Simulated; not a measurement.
**A plane-wave run on LuMn₆Ge₆**

input.yaml

```yaml
crystal:
  lattice:
    - [2.610001, 4.520651, 0.0]
    - [-2.610001, 4.520651, 0.0]
    - [0.0, 0.0, 8.147859]
  atoms:
    - { symbol: Lu, position: [0.0, 0.0, 0.0] }
    - { symbol: Mn, position: [0.5, 0.5, 0.248] }
    - { symbol: Mn, position: [0.5, 0.0, 0.248] }
    - { symbol: Mn, position: [0.0, 0.5, 0.248] }
    - { symbol: Mn, position: [0.0, 0.5, 0.752] }
    - { symbol: Mn, position: [0.5, 0.0, 0.752] }
    - { symbol: Mn, position: [0.5, 0.5, 0.752] }
    - { symbol: Ge, position: [0.3333, 0.3334, 0.5] }
    - { symbol: Ge, position: [0.6666, 0.6667, 0.5] }
    - { symbol: Ge, position: [0.3333, 0.3334, 0.0] }
    - { symbol: Ge, position: [0.6666, 0.6667, 0.0] }
    - { symbol: Ge, position: [0.0, 0.0, 0.344] }
    - { symbol: Ge, position: [0.0, 0.0, 0.656] }
  symmetry: { tolerance: 0.0003 }
kpoints:
  mp_grid: { grid: [8, 8, 4], shift: [0, 0, 0] }
  band_path:
    path:
      - [0.0, 0.0, 0.0]
      - [0.49999995, -1.8e-07, 0.0]
      - [0.66666648, 0.33333306, 0.0]
      - [0.0, 0.0, 0.0]
      - [0.0, 0.0, 0.5]
      - [0.49999995, -1.8e-07, 0.5]
      - [0.66666648, 0.33333306, 0.5]
      - [0.0, 0.0, 0.5]
      - [0.49999995, -1.8e-07, 0.5]
      - [0.49999995, -1.8e-07, 0.0]
      - [0.66666648, 0.33333306, 0.5]
    npoints: 7
magnetization:
  spin_polarized: false
scf:
  occupations: { method: fermi_dirac }
  lower_state_search: "off"
  max_iter: 200
hamiltonian:
  pseudopotentials: { kind: paw }
  xc: r2scan
basis:
  ecutwfc: 500
  fft_grid_basis: typed
output:
  forces: true
  stress: true
  eigenvalues: true
  bader: true
  populations: true
  elf: true
  write_potential: true
  volumetric_format: npy
  dos:
    e_range: [-12, 8]
    de: 0.05
    projected: { site_lists: { Ge: [Ge], Lu: [Lu], Mn: [Mn] } }
  write_density: true
checkpoint:
  read: saved_state
```

Run as

```sh
dft run input.yaml --threads 1 --pin off --max-ram 2560MiB --backend cpu --events-out ev --progress --plain --runs-dir out
```

The saved state is an earlier solution for the same cell, perhaps on another mesh. 

Parts of the output:

```
Warning: the atoms were moved onto the symmetric positions of the space group found under crystal.symmetry.tolerance 3.0e-4 (fractional; no operation is sought that the atoms, as they stand in a round, miss by more than twice it, and no atom is moved by as much as it), and the run uses the moved positions.
Lu: projections on atomic orbitals take those of the free atom [Kr 4d10] 4f14 5s2 5p6 5d1 6s2, of charge +0.00 (hamiltonian.pseudopotentials.projection_atoms); the dataset's partial waves leave at most 5.1e-5 of an orbital's norm unspanned inside its sphere
Pseudopotentials: kind: paw
Pseudopotential: Lu, paw, valence charge 25, recommended cutoff 500 eV (meta_gga), Lu.paw
Pseudopotential: Mn, paw, valence charge 15, recommended cutoff 500 eV (meta_gga), Mn.paw
Pseudopotential: Ge, paw, valence charge 14, recommended cutoff 500 eV (meta_gga), Ge.paw
Functional definition: r2SCAN
  exchange = r2scan_x(k0 = k0, k1 = k1, a1 = a1)
  correlation = r2scan_c
Crystal: 13 atoms, lattice volume = 192.272 Å³
Basis set: ecut = 500 eV, 4889 PW (Γ), exchange–correlation on 160×160×240 points (64 copies of the dense FFT grid, shifted against one another)
Bands: 120, of which v1, the nominal top of the filled ones, is band 100 counted from 1 (99 counted from 0)
Symmetry: 24 space group operations
Space group: P6/mmm (ITA 191), of the structure as read, at distance tolerance 1.7e-3 Å
k-points: 30 of 256
Initial density: read from a saved state, or passed on in memory by an earlier SCF of this step, an earlier step, the calling program or the single point that the run made first
Functional: x = r2scan, c = r2scan; τ floored in thin density (d = 2e-4 eV/Å³)
SCF iter   1: F=-63983.8837 eV  Δρ=4.23e-3  dr2=4.07e-3  dr2_τ=9.02e-3
SCF iter   2: F=-63983.8859 eV  Δρ=2.14e-3  dr2=1.19e-3  dr2_τ=1.35e-3
SCF iter   3: F=-63983.8864 eV  Δρ=5.08e-4  dr2=3.19e-4  dr2_τ=6.51e-5
SCF iter   4: F=-63983.8864 eV  Δρ=3.38e-4  dr2=2.09e-4  dr2_τ=3.15e-6
SCF iter   5: F=-63983.8866 eV  Δρ=1.63e-4  dr2=4.35e-5  dr2_τ=4.11e-6
SCF iter   6: F=-63983.8866 eV  Δρ=5.72e-5  dr2=5.55e-6  dr2_τ=4.34e-7
SCF iter   7: F=-63983.8866 eV  Δρ=1.71e-5  dr2=8.73e-7  dr2_τ=4.43e-8
SCF iter   8: F=-63983.8866 eV  Δρ=9.71e-6  dr2=1.50e-7  dr2_τ=6.88e-9
SCF iter   9: F=-63983.8866 eV  Δρ=3.18e-6  dr2=2.20e-8  dr2_τ=5.00e-10
Free energy (F): -63983.8866 eV
Harris-Foulkes:  -63983.8866 eV  (|F-HF|=1.17e-8)
Internal energy: -63983.2057 eV  (E = F + TS)
E sigma→0 (E₀):  -63983.5462 eV
Entropy (-TS):   -0.6809 eV (-52.377 meV/atom)
Fermi energy:    15.5211 eV
--- Forces (eV/Å), atoms counted from 1 ---
  atom   1  Lu     0.0000     0.0000     0.0000
  atom   2  Mn     0.0000     0.0000     0.1963
  atom   3  Mn     0.0000     0.0000     0.1963
  atom   4  Mn     0.0000     0.0000     0.1963
  atom   5  Mn     0.0000     0.0000    -0.1963
  atom   6  Mn     0.0000     0.0000    -0.1963
  atom   7  Mn     0.0000     0.0000    -0.1963
  atom   8  Ge     0.0000     0.0000     0.0000
  atom   9  Ge     0.0000     0.0000     0.0000
  atom  10  Ge     0.0000     0.0000     0.0000
  atom  11  Ge     0.0000     0.0000     0.0000
  atom  12  Ge     0.0000     0.0000     0.0466
  atom  13  Ge     0.0000     0.0000    -0.0466
--- Stress (GPa, compression-positive) ---
      -15.2256       0.0000       0.0000
        0.0000     -15.2256       0.0000
        0.0000       0.0000     -11.9626
  P = ⅓ Tr σ = -14.1379 GPa (-141.379 kbar)
--- Löwdin populations: 13 sites ---
  site symbol       q [e]
     0     Lu     24.8724
     1     Mn     14.5563
     2     Mn     14.5563
     3     Mn     14.5563
     4     Mn     14.5563
     5     Mn     14.5563
     6     Mn     14.5563
     7     Ge     14.2439
     8     Ge     14.2439
     9     Ge     14.3545
    10     Ge     14.3545
    11     Ge     14.3091
    12     Ge     14.3091
  spilling = 0.0049 (of n_electrons = 199.0000)
```

Origin: a database entry at a rescaled volume. Caveats: no spin polarisation, so a magnetic state may lie lower; atoms or cell far from equilibrium.

Q: What did the run cost?

A: Cost: 2.8 min on 1 thread of Intel(R) Xeon(R) 6975P-C (Granite Rapids) (shared host), peak memory 1.7 GiB (start from a saved density).
